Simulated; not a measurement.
The system is SrFeO3.

```
CELL_PARAMETERS angstrom
3.82881 0.00000 0.00000
0.00000 3.82881 0.00000
0.00000 0.00000 3.82881
ATOMIC_POSITIONS crystal
Sr 0.00000 0.00000 0.00000
Fe 0.50000 0.50000 0.50000
O 0.50000 0.50000 0.00000
O 0.50000 0.00000 0.50000
O 0.00000 0.50000 0.50000
```

The cell is a database's computed one.

* Program: an electronic-structure code
* Task: relaxation of cell and atoms
* Functional: PBEsol
* Dispersion: D4
* Potentials or basis: built-in PAW
* Cutoff: 420 eV (not typed: the program's choice for these potentials)
* k mesh: 7 × 7 × 7
* Occupations: fermi-dirac, width 0.05 eV
* Spin: collinear spin, ferromagnetic start
* Starting moments: [0.0, 3.0, 0.0, 0.0, 0.0] μB

At the start: volume 11.23 Å³/atom.

Problem. How do energy, volume and symmetry change on relaxing?

Solution. It ends after 7 steps and the volume is 10.67 Å³/atom (-5.0 %); space group Pm-3m (No. 221, to 0.05 Å); moment 3.20 μB per cell.

The path:
```csv
step,energy change (eV),largest force (eV/Å),volume (Å³)
1,0.0000,0.0000,56.13
2,-0.0713,0.0000,54.32
3,-0.0842,0.0000,53.29
4,-0.0837,0.0000,53.44
5,-0.0738,0.0000,53.44
6,-0.0744,0.0000,53.35
7,-0.0740,0.0000,53.35
```

Final structure:
```
CELL_PARAMETERS angstrom
3.76456 0.00000 0.00000
0.00000 3.76456 0.00000
0.00000 0.00000 3.76456
ATOMIC_POSITIONS crystal
Sr 0.00000 0.00000 0.00000
Fe 0.50000 0.50000 0.50000
O 0.50000 0.50000 0.00000
O 0.50000 0.00000 0.50000
O 0.00000 0.50000 0.50000
```

Caveat: the plane-wave basis is chosen anew once the cell has moved, so the energies of steps on either side of that aren't comparable; the pressure holds a Pulay correction of +0.8 GPa for the finite cutoff; a cell with one magnetic atom can't hold antiferromagnetic order, which such compounds often take; pairwise dispersion overbinds metals, which lowers pressure and volume; the PAW data sets come from PBE, with cores solved anew for the run's functional, which leaves a small shift of forces and pressure.

A run of the PBEsol+D4 cell relaxation behind this (5 atoms in its input) took 37 s of wall time on one thread of Intel Xeon at 2.3 GHz, with a peak memory of 0.4 GiB. The command was `dft run input.yaml --threads 1 --pin off --max-ram 3584MiB --backend cpu --events-out ev --progress --plain --runs-dir out`. The host was shared, and the program was a development build.
